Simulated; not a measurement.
Runs of the program on HgS. Symmetry: Fm-3m, No. 225, cubic system. The conventional cell has a = 5.582 Å, b = 5.582 Å, c = 5.582 Å, α = 90.00°, β = 90.00°, γ = 90.00°. Around Hg (site symmetry m-3m) lie 6 S at 2.79 Å. S (site symmetry m-3m) has 6 Hg at 2.79 Å as nearest neighbours. Measurements of this composition are mostly on another form, of space group No. 152.

| task | level | cell | points for each segment of the path | pressure (GPa) | V0 of scaled cells (Å³/atom) | B0 (GPa) |
| --- | --- | --- | --- | --- | --- | --- |
| equation of state | BPBE | as given | - | - | 21.47 | 68 |
| relaxation of cell and atoms | PBEsol+D3(BJ) | relaxed | - | 0.0 | - | - |
| equation of state | BLYP+D3(BJ) | as given | - | - | (a) | (b) |
| band structure | RPBE | as given | 14 | 1.9 | - | - |
| equation of state | revPBE | as given | - | - | 22.16 | 59 |

Alike in all rows: potentials or basis built-in PAW; no spin polarisation; k mesh 8 × 8 × 8; cutoff (eV) 420; smearing fermi-dirac 0.05 eV.

Task: Estimate the missing entries.

Result: (a) 21.24; (b) 71.

Caveats: the potentials were made for another functional, which shifts forces and pressure (some runs); the PAW data sets come from PBE, with cores solved anew for the run's functional, which leaves a small shift of forces and pressure (some runs); the plane-wave basis is chosen anew once the cell has moved, so the energies of steps on either side of that aren't comparable (some runs).

Runs at the PBE level aren't shown here.

Wall times with 2 atoms in the input: RPBE band structure, 2.6 s; PBEsol+D3(BJ) cell relaxation, 3.5 s; BPBE equation of state, 6.8 s; BLYP+D3(BJ) equation of state, 7 s; revPBE equation of state, 7 s. They ran on 2 threads of Arm Neoverse V1. This isn't a like-for-like benchmark. The hosts were shared with other jobs. The program was a development build.
